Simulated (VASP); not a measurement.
# GaAs (P6_3mc) in VASP: notebook

Runs on GaAs. Level: LDA. Tasks: single point, relaxation of cell and atoms.

Program: VASP 6.6.1. These are calculated values, not measurements. Logs are shortened: lines on timing, memory, paths and dates and some standing lists are left out, and cuts for length are marked.

### Step 1. The crystal as given

It takes space group P6_3mc (No. 186, hexagonal). Conventional cell: a = 3.947 Å, b = 3.947 Å, c = 6.512 Å, α = 90.00°, β = 90.00°, γ = 120.00°. Ga (site symmetry 3m) has 4 As at 2.42 to 2.43 Å as nearest neighbours. As (site symmetry 3m) has 4 Ga at 2.42 to 2.43 Å as nearest neighbours.

Measurements of this composition are mostly on another form, of space group No. 216.

### Step 2. Single point, LDA

INCAR

```
PREC     = Accurate       # precision mode
ENCUT    = 520            # plane-wave cutoff, eV
EDIFF    = 1E-7           # SCF threshold, eV
ISMEAR   = 0              # smearing method
SIGMA    = 0.01           # smearing width, eV
LREAL    = False          # projectors in reciprocal space
LASPH    = True           # aspherical terms in the spheres
NELM     = 100            # most SCF steps
ALGO     = Normal         # electronic algorithm
ISIF     = 2              # what is computed and relaxed
LWAVE    = False          # write WAVECAR
LCHARG   = False          # write CHGCAR
NBANDS   = 26             # bands
```

KPOINTS

```
regular mesh
0
Gamma
  12 12 6
```

POSCAR

```
GaAs
1.0
    3.9471630489      0.0000000000      0.0000000000
   -1.9735815245      3.4183434732      0.0000000000
    0.0000000000      0.0000000000      6.5121350398
Ga As
2 2
Direct
    0.3333333333      0.6666666667      1.0000989249
    0.6666666667      0.3333333333      0.5000989249
    0.3333333333      0.6666666667      0.3739010751
    0.6666666667      0.3333333333      0.8739010751
```

Potentials or basis: VASP PAW LDA potentials, release 64 (Ga_d, As).

The run is started by

```bash
cat potpaw_LDA.64/Ga_d/POTCAR potpaw_LDA.64/As/POTCAR > POTCAR
mpirun -np 1 vasp_std > vasp.out
```

OUTCAR:

```text
PREC = Accurate
   ENCUT = 520
   EDIFF = 1E-7
   ISMEAR = 0
   LREAL = False
   LASPH = True
   NELM = 100
   ISIF = 2

 ion  position               nearest neighbor table
   1  0.333  0.667  0.000-   4 2.42   4 2.42   4 2.42   3 2.43
   2  0.667  0.333  0.500-   3 2.42   3 2.42   3 2.42   4 2.43
   3  0.333  0.667  0.374-   2 2.42   2 2.42   2 2.42   1 2.43
   4  0.667  0.333  0.874-   1 2.42   1 2.42   1 2.42   2 2.43

  LATTYP: Found a hexagonal cell.
 ALAT       =     3.9471630489
 C/A-ratio  =     1.6498267133

  Lattice vectors:

 A1 = (   3.9471630489,   0.0000000000,   0.0000000000)
 A2 = (  -1.9735815245,   3.4183434732,   0.0000000000)
 A3 = (   0.0000000000,   0.0000000000,   6.5121350398)

Analysis of symmetry for initial positions (statically):
=====================================================================
 Subroutine PRICEL returns:
 Original cell was already a primitive cell.

 Routine SETGRP: Setting up the symmetry group for a
 hexagonal supercell.

 Subroutine GETGRP returns: Found 12 space group operations
 (whereof  6 operations were pure point group operations)
 out of a pool of 24 trial point group operations.

The static configuration has the point symmetry C_3v.
 The point group associated with its full space group is C_6v.

Analysis of symmetry for dynamics (positions and initial velocities):
=====================================================================
 Subroutine PRICEL returns:
 Original cell was already a primitive cell.

 Routine SETGRP: Setting up the symmetry group for a
 hexagonal supercell.

 Subroutine GETGRP returns: Found 12 space group operations
 (whereof  6 operations were pure point group operations)
 out of a pool of 24 trial point group operations.

The dynamic configuration has the point symmetry C_3v.
 The point group associated with its full space group is C_6v.

 Subroutine INISYM returns: Found 12 space group operations
 (whereof  6 operations are pure point group operations),
 and found     1 'primitive' translations

----------------------------------------------------------------------------------------

                                     Primitive cell

  volume of cell :      87.8667

  direct lattice vectors                    reciprocal lattice vectors
     3.947163049  0.000000000  0.000000000     0.253346514  0.146269678  0.000000000
    -1.973581524  3.418343473  0.000000000     0.000000000  0.292539357  0.000000000
     0.000000000  0.000000000  6.512135040     0.000000000  0.000000000  0.153559469

  length of vectors
     3.947163049  3.947163049  6.512135040     0.292539357  0.292539357  0.153559469

  position of ions in fractional coordinates (direct lattice)
     0.333333333  0.666666667  0.000098925
     0.666666667  0.333333333  0.500098925
     0.333333333  0.666666667  0.373901075
     0.666666667  0.333333333  0.873901075

  ion indices of the primitive-cell ions
   primitive index   ion index
                 1           1
                 2           2
                 3           3
                 4           4

----------------------------------------------------------------------------------------

 KPOINTS: regular mesh

Automatic generation of k-mesh.
 Grid dimensions read from file:
 generate k-points for:   12   12    6

 Generating k-lattice:

  Cartesian coordinates                     Fractional coordinates (reciprocal lattice)
     0.021112210  0.012189140  0.000000000     0.083333333  0.000000000  0.000000000
     0.000000000  0.024378280  0.000000000     0.000000000  0.083333333  0.000000000
     0.000000000  0.000000000  0.025593245     0.000000000  0.000000000  0.166666667

  Length of vectors
     0.024378280  0.024378280  0.025593245

  Shift w.r.t. Gamma in fractional coordinates (k-lattice)
     0.000000000  0.000000000  0.000000000

 Subroutine IBZKPT returns following result:
 ===========================================

 Found     76 irreducible k-points:

 Following reciprocal coordinates:
            Coordinates               Weight
  0.000000  0.000000  0.000000      1.000000
  0.083333  0.000000  0.000000      6.000000
  0.166667 -0.000000  0.000000      6.000000
  0.250000  0.000000  0.000000      6.000000
  0.333333 -0.000000  0.000000      6.000000
  0.416667 -0.000000  0.000000      6.000000
[... 16 lines left out ...]
  0.250000  0.000000  0.166667     12.000000
  0.333333 -0.000000  0.166667     12.000000
 [... further k-points ...]
   k-points           NKPTS =     76   k-points in BZ     NKDIM =     76   number of bands    NBANDS=     26
   number of dos      NEDOS =    301   number of ions     NIONS =      4
   total plane-waves  NPLWV =  43200
   dimension x,y,z NGX =    30 NGY =   30 NGZ =   48
   dimension x,y,z NGXF=    60 NGYF=   60 NGZF=   96
   ions per type =               2   2
   NGX,Y,Z   is equivalent  to a cutoff of  12.64, 12.64, 12.25 a.u.
   NGXF,Y,Z  is equivalent  to a cutoff of  25.27, 25.27, 24.51 a.u.
 SYSTEM =  unknown system
   PREC   = accura    normal or accurate (medium, high low for compatibility)
   ISTART =      0    job   : 0-new  1-cont  2-samecut
   ICHARG =      2    charge: 1-file 2-atom 10-const
   ISPIN  =      1    spin polarized calculation?
   LNONCOLLINEAR =      F non collinear calculations
   LSORBIT =      F    spin-orbit coupling
   LASPH  =      T    aspherical Exc in radial PAW
   ENCUT  =  520.0 eV  38.22 Ry    6.18 a.u.   7.34  7.34 12.11*2*pi/ulx,y,z
   NELM   =    100;   NELMIN=  2; NELMDL= -5     # of ELM steps
   EDIFF  = 0.1E-06   stopping-criterion for ELM
   LREAL  =      F    real-space projection
   EDIFFG = 0.1E-05   stopping-criterion for IOM
   NSW    =      0    number of steps for IOM
   IBRION =     -1    ionic relax: 0-MD 1-quasi-New 2-CG
   NFREE  =      0    steps in history (QN), initial steepest desc. (CG)
   ISIF   =      2    stress and relaxation
   ISYM   =      2    0-nonsym 1-usesym 2-fastsym
   POTIM  = 0.5000    time-step for ionic-motion
   TEBEG  =    0.0;   TEEND  =   0.0 temperature during run
   PSTRESS=    0.0 pullay stress
   NELECT =      36.0000    total number of electrons
   NUPDOWN=      -1.0000    fix difference up-down
   EMIN   =  10.00;   EMAX   =-10.00  energy-range for DOS
   EFERMI =   0.00;   METHOD = LEGACY
   ISMEAR =     0;   SIGMA  =   0.01  broadening in eV -4-tet -1-fermi 0-gaus
   EFERMI_NEDOS =   21; number of points for ismear=-14 and -15
   IALGO  =     38    algorithm
   IMIX   =      4    mixing-type and parameters
     AMIX     =   0.40;   BMIX     =  1.00
     AMIX_MAG =   1.60;   BMIX_MAG =  1.00
  volume/ion in A,a.u.               =      21.97       148.24
  Fermi-wavevector in a.u.,A,eV,Ry     =   1.215909  2.297734 20.115313  1.478434
  Thomas-Fermi vector in A             =   2.351280
   LORBIT       =      0    0 simple, 1 ext, 2 COOP (PROOUT), +10 PAW based schemes
   GGA     = CA    functional components
   LHFCALC =     F    Hartree Fock is set to
   AEXX    =    0.0000 exact exchange contribution
   IVDW    =     0    specifies the selected vdW correction
   LEPSILON=     F    determine dielectric tensor
   LRPA    =     F    only Hartree local field effects (RPA)
 non-spin polarized calculation
 Gauss-broadening in eV      SIGMA  =   0.01
  energy-cutoff  :      520.00
  volume of cell :       87.87
 maximum number of plane-waves:      2400
 NGX is ok and might be reduce to    30
   NGX = 15   NGY = 15   NGZ = 25

 number of electron      36.0000025 magnetization

 Free energy of the ion-electron system (eV)
  ---------------------------------------------------
  ext. energy  EPLUGINS =         0.00000000
  ---------------------------------------------------
  free energy    TOTEN  =       -19.23891662 eV

  energy without entropy =      -19.23891662  energy(sigma->0) =      -19.23891662

 E-fermi :   4.2545     XC(G=0): -10.0318

 val. band max:        4.1756082901   @ k =   0.0000   0.0000   0.0000
 cond. band min:       4.7209208533   @ k =   0.0000   0.0000   0.0000
 fundamental gap:      0.5453125632
 Fermi energy:         4.2544965830

 k-point     1 :       0.0000    0.0000    0.0000
  band No.  band energies     occupation
      1     -11.0016      2.00000
      2     -10.9162      2.00000
      3     -10.9125      2.00000
      4     -10.9125      2.00000
      5     -10.8990      2.00000
      6     -10.8990      2.00000
[... 18 lines left out ...]
     25       9.5682      0.00000
     26      11.2759      0.00000

 k-point     2 :       0.0833    0.0000    0.0000
  band No.  band energies     occupation
      1     -11.0039      2.00000
      2     -10.9199      2.00000
      3     -10.9141      2.00000
      4     -10.9107      2.00000
      5     -10.8968      2.00000
      6     -10.8967      2.00000
[... 18 lines left out ...]
     25       9.8611      0.00000
     26      11.4157      0.00000

 k-point     3 :       0.1667   -0.0000    0.0000
  band No.  band energies     occupation
      1     -11.0101      2.00000
      2     -10.9382      2.00000
      3     -10.9096      2.00000
      4     -10.9061      2.00000
      5     -10.8907      2.00000
      6     -10.8906      2.00000
[... 18 lines left out ...]
     25      10.5480      0.00000
     26      10.6351      0.00000

 k-point     4 :       0.2500    0.0000    0.0000
  band No.  band energies     occupation
      1     -11.0184      2.00000
      2     -10.9615      2.00000
      3     -10.9039      2.00000
      4     -10.9007      2.00000
      5     -10.8827      2.00000
      6     -10.8823      2.00000
[... 18 lines left out ...]
     25      11.0526      0.00000
     26      11.6309      0.00000
[... 496 lines left out ...]
      1     -11.0056      2.00000
      2     -10.9439      2.00000
      3     -10.9078      2.00000
      4     -10.9052      2.00000
      5     -10.8919      2.00000
      6     -10.8918      2.00000
[... 18 lines left out ...]
     25      10.4226      0.00000
     26      10.9956      0.00000

 k-point    23 :       0.2500    0.0000    0.1667
  band No.  band energies     occupation
      1     -11.0146      2.00000
      2     -10.9654      2.00000
      3     -10.9025      2.00000
      4     -10.8995      2.00000
      5     -10.8839      2.00000
      6     -10.8839      2.00000
[... 18 lines left out ...]
     25      11.0812      0.00000
     26      11.4527      0.00000

 k-point    24 :       0.3333   -0.0000    0.1667
  band No.  band energies     occupation
      1     -11.0232      2.00000
      2     -10.9861      2.00000
      3     -10.8977      2.00000
      4     -10.8949      2.00000
      5     -10.8764      2.00000
      6     -10.8764      2.00000
[... 18 lines left out ...]
     25      11.6945      0.00000
     26      12.5192      0.00000

 [... further k-points ...]

------------------------ aborting loop because EDIFF is reached ----------------------------------------

  FORCE on cell =-STRESS in cart. coord.  units (eV):
  Direction    XX          YY          ZZ          XY          YZ          ZX
  --------------------------------------------------------------------------------------
  -------------------------------------------------------------------------------------
  Total        0.1917226      0.1917226      0.1814670     -0.0000000      0.0000000      0.0000000
  in kB        3.4959050      3.4959050      3.3089027     -0.0000000      0.0000000      0.0000000
  external PRESSURE =       3.4335709 kB  Pullay stress =       0.0000000 kB

 VOLUME and BASIS-vectors are now :
 -----------------------------------------------------------------------------
  energy-cutoff  :      520.00
  volume of cell :       87.87
      direct lattice vectors                 reciprocal lattice vectors
     3.947163049  0.000000000  0.000000000     0.253346514  0.146269678  0.000000000
    -1.973581524  3.418343473  0.000000000     0.000000000  0.292539357  0.000000000
     0.000000000  0.000000000  6.512135040     0.000000000  0.000000000  0.153559469

 POSITION                                       TOTAL-FORCE (eV/Angst)
 -----------------------------------------------------------------------------------
     -0.00000      2.27890      0.00064        -0.000000      0.000000      0.000254
      1.97358      1.13945      3.25671         0.000000     -0.000000      0.000254
     -0.00000      2.27890      2.43489         0.000000      0.000000     -0.000254
      1.97358      1.13945      5.69096        -0.000000     -0.000000     -0.000254
 -----------------------------------------------------------------------------------
    total drift:                               -0.000000      0.000000      0.000368

  FREE ENERGIE OF THE ION-ELECTRON SYSTEM (eV)
  ---------------------------------------------------
  free  energy   TOTEN  =       -19.2389166171 eV

  energy  without entropy=      -19.2389166171  energy(sigma->0) =      -19.23891662
```

Wall time 2 min (1 thread of Intel Xeon Platinum 8488C (Sapphire Rapids), shared host); peak memory 0.27 GiB.

What came out:

```yaml
Free_energy: -19.2389 eV
Pressure: 0.3 GPa
Band_gap_on_the_k_mesh: 0.55 eV, direct
```

Levels at points of the mesh, in eV from the valence-band top:
```tsv
k point	band 16	band 17	band 18	band 19	band 20	band 21
(0.00, 0.00, 0.00)	-0.20	0.00	0.00	0.55	0.66	3.41
(0.50, 0.00, 0.00)	-2.86	-2.58	-1.29	1.17	2.28	3.69
(0.00, 0.00, 0.50)	-0.75	-0.75	-0.75	1.41	1.41	4.26
(0.50, 0.00, 0.50)	-2.33	-2.20	-2.20	1.17	1.17	2.80
```

A k mesh can miss the band edges. As with any semilocal functional, this LDA gap is likely too small.

(Part 1 of 2 ends here.)
